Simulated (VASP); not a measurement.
Wanted: the native input for a VASP 6.6.1 run.

- Task: single point
- Functional: PBE
- Potentials or basis: VASP PAW PBE potentials, release 64 (Zn, Se, S)
- Cutoff: 520 eV
- k mesh: 8 × 8 × 6
- Occupations: gaussian, width 0.02 eV
- Spin: no spin polarisation
- Dipole correction: no
- Further INCAR settings: ALGO = Normal; EDIFF = 1e-07; NBANDS = 26

The structure of Zn2SeS lies in POSCAR:

```
Zn2SeS
1.0
    3.9092870600      0.0000000000      0.0000000000
    0.0000000000      3.9092870600      0.0000000000
    0.0000000000      0.0000000000      5.5221151400
Zn Se S
2 1 1
Direct
    0.5000000000      0.0000000000      0.7630636300
    0.0000000000      0.5000000000      0.2369363700
    0.0000000000      0.0000000000      0.5000000000
    0.5000000000      0.5000000000      0.0000000000
```

The cell comes from a database or a generator and needn't be the stable form of this composition.

The cell isn't the ideal one: the database's cell and atoms.

One way to write it, as run:

INCAR

```
PREC     = Accurate       # precision mode
ENCUT    = 520            # plane-wave cutoff, eV
EDIFF    = 1E-7           # SCF threshold, eV
ISMEAR   = 0              # smearing method
SIGMA    = 0.02           # smearing width, eV
LREAL    = False          # projectors in reciprocal space
LASPH    = True           # aspherical terms in the spheres
NELM     = 100            # most SCF steps
ALGO     = Normal         # electronic algorithm
ISIF     = 2              # what is computed and relaxed
LWAVE    = False          # write WAVECAR
LCHARG   = True           # write CHGCAR
GGA      = PE             # functional
LELF     = True           # ELF
LVHAR    = True         
NBANDS   = 26             # bands
```

KPOINTS

```
Automatic mesh
0
Gamma
  8 8 6
```

Potentials or basis: VASP PAW PBE potentials, release 64 (Zn, Se, S).

Launch:

```sh
$ cat potpaw_PBE.64/Zn/POTCAR potpaw_PBE.64/Se/POTCAR potpaw_PBE.64/S/POTCAR > POTCAR
$ mpirun -np 1 vasp_std > vasp.out
```

Results of the run:

The pressure is 2.4 GPa. The largest force is 0.020 eV/Å and the band gap on the k mesh is 1.62 eV, direct.

Run time: 4.5 min on 1 thread of AMD EPYC 7571, on a shared host, peak memory 0.23 GiB.
